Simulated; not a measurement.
PbS: the change of pressure with volume scale

All results are calculated. Free energy against uniform scaling of the volume at fixed shape and fractions; periodic cell, basis, potentials, k mesh and filling as listed.

The cell before it is scaled or strained (space group Cmcm, No. 63):
```
cell vectors (Å)
   2.0869    -6.0112     0.0000
   2.0869     6.0112     0.0000
   0.0000     0.0000     4.2935
atoms (fractions of the cell vectors)
Pb  0.86944  0.13056  0.75000
Pb  0.13056  0.86944  0.25000
S   0.64520  0.35480  0.75000
S   0.35480  0.64520  0.25000
```

Settings of every row: functional PBEsol; dispersion none; potentials PAW; wave cutoff 500 eV; density cutoff 2000 eV; k mesh 5x5x5; k shift 0x0x0; occupations fixed; smearing width 0 eV; spin none.

Limits: no spin-orbit coupling, which can matter with elements this heavy; the cell comes from a prototype or a list of computed structures and needn't be the stable phase.

| row | volume scale | V (Å³/atom) | pressure (GPa) | energy above lowest point (meV/atom) |
| --- | --- | --- | --- | --- |
| 1 | 0.9406 | 25.331 | 1.01 | 0.4 |
| 2 | 0.9703 | 26.131 | ? | ? |
| 3 | 1 | 26.93 | -2.33 | 7.9 |
| 4 | 1.0297 | 27.73 | -3.63 | 22.9 |
| 5 | 1.0594 | 28.53 | -4.73 | 43.8 |

Question: what pressure should row 2 give?

Worked fit of pressure. Take u = (V_r/V)^(2/3) − 1 with V_r = 27.33 Å³ an atom, which is twice the finite (Eulerian) strain; such expansions in the strain, on which the Birch-Murnaghan equation of state is built, carry the rest volume and the bulk modulus. The shown rows have u = 0.05194, 0.00988, -0.00964, -0.02824. Least squares give pressure = −3.008 + 66.73 × u + 204.5 × u² GPa; a straight line predicts inner rows, each left out in turn, worse (root mean square 0.2 against 0.0042 GPa). All shown rows lie on it to the printed digit. The pressure vanishes at u = 0.0401, or V = 25.76 Å³ an atom, and there the bulk modulus at fixed shape and fractions is B = −V dP/dV = (2/3)(1 + u) dP/du = 57.7 GPa. Letting shape and atoms relax would as a rule lower it, by much in layered, chain or molecular crystals. The withheld row has u = 0.03036, so the fit gives −3.008 + 66.73 × (0.03036) + 204.5 × (0.03036)² = -0.79 GPa.

The calculation gave -0.8 GPa. The fit lies 0.01 GPa (1.3 % of the value, 0.17 % of the column's range) above it, one unit of the last digit.

The other values of row 2: energy above lowest point 0 meV/atom.

Run times: 5 timed runs behind this (inputs of 4 atoms) needed 3.5 to 4 s of wall time each (median 3.6 s), on one thread of Arm Neoverse V2. The hosts were shared, and the program was a development build.
